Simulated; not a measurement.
Ac:

```
CELL_PARAMETERS angstrom
0.00000 2.65550 2.65550
2.65550 0.00000 2.65550
2.65550 2.65550 0.00000
ATOMIC_POSITIONS crystal
Ac 0.00000 0.00000 0.00000
```

Base run:

```yaml
Program: an electronic-structure code
Functional: r2SCAN
Potentials_or_basis: all-electron LAPW, scalar-relativistic
Cutoff: 116 eV
Density_cutoff: 463 eV
Basis_error_allowed: 0.001 eV/atom
k_mesh: 9 × 9 × 9
Occupations: fermi-dirac, width 0.05 eV
Spin: no spin polarisation
```

Its results: pressure 6.3 GPa.

Question: The run is repeated on the same cell with these changes: functional from r2SCAN to LDA. What comes out?

Answer: Pressure 2.7 GPa.

Not every run made on this cell is shown here.

Wall time of the runs: LDA band structure, 2.3 s on 2 threads of Arm Neoverse V1; r2SCAN band structure, 3.9 s on 2 threads of Arm Neoverse V2. This isn't a like-for-like benchmark. The hosts were shared, and the program was a development build.
